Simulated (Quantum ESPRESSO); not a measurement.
Crystal: Ge2Mo.

```xyz
3
Lattice="-1.6601 1.6601 4.0932 1.6601 -1.6601 4.0932 1.6601 1.6601 -4.0932" Properties=species:S:1:pos:R:3 pbc="T T T"
Mo    0.0000    0.0000    0.0000
Ge    0.0000    0.0000    2.7697
Ge    0.0000    0.0000    5.4167
```

The cell comes from a database or a generator and needn't be the stable form of this composition.

```yaml
Program: Quantum ESPRESSO 7.5
Task: relaxation of cell and atoms
Functional: PBEsol
Dispersion: rVV10
Potentials_or_basis: GBRV 1.5 PBEsol
Cutoff: 612 eV
Density_cutoff: 4898 eV
k_mesh: 6 × 6 × 6
Occupations: fermi-dirac, width 0.05 eV
Spin: no spin polarisation
```

At the start: pressure -6.0 GPa; volume 15.04 Å³/atom.

Problem. How do energy, volume and symmetry change on relaxing?

Solution. Over 6 steps the energy falls by 9.7 meV/atom and the volume is 14.53 Å³/atom (-3.4 %); space group I4/mmm (No. 139, to 0.05 Å).

The path:
```tsv
step	energy change (eV)	largest force (eV/Å)	pressure (GPa)	volume (Å³)
1	0.0000	0.0800	-6.03	45.12
2	-0.0120	0.0783	-4.69	44.76
3	-0.0285	0.0466	0.37	43.52
4	-0.0288	0.0317	0.10	43.57
5	-0.0290	0.0042	-0.06	43.60
6	-0.0290	0.0102	-0.05	43.60
```

Final structure:
```xyz
3
Lattice="4.6776 0.0131 0.0000 2.3731 4.0310 0.0000 -3.5254 -2.0220 2.3160" Properties=species:S:1:pos:R:3 pbc="T T T"
Mo    0.0000    0.0000    0.0000
Ge    2.3783    1.3641    0.0000
Ge    4.6725    2.6800    0.0000
```

Caveat: the k mesh is coarse (spacing up to 0.45 Å⁻¹), so the values aren't converged; rVV10's parameter b was fitted to another functional; pairwise dispersion overbinds metals, which lowers pressure and volume.

Run time: the Quantum ESPRESSO run behind this (3 atoms in its input) needed 4.4 min on 2 MPI ranks of Arm Neoverse V2. The host was shared with other jobs.
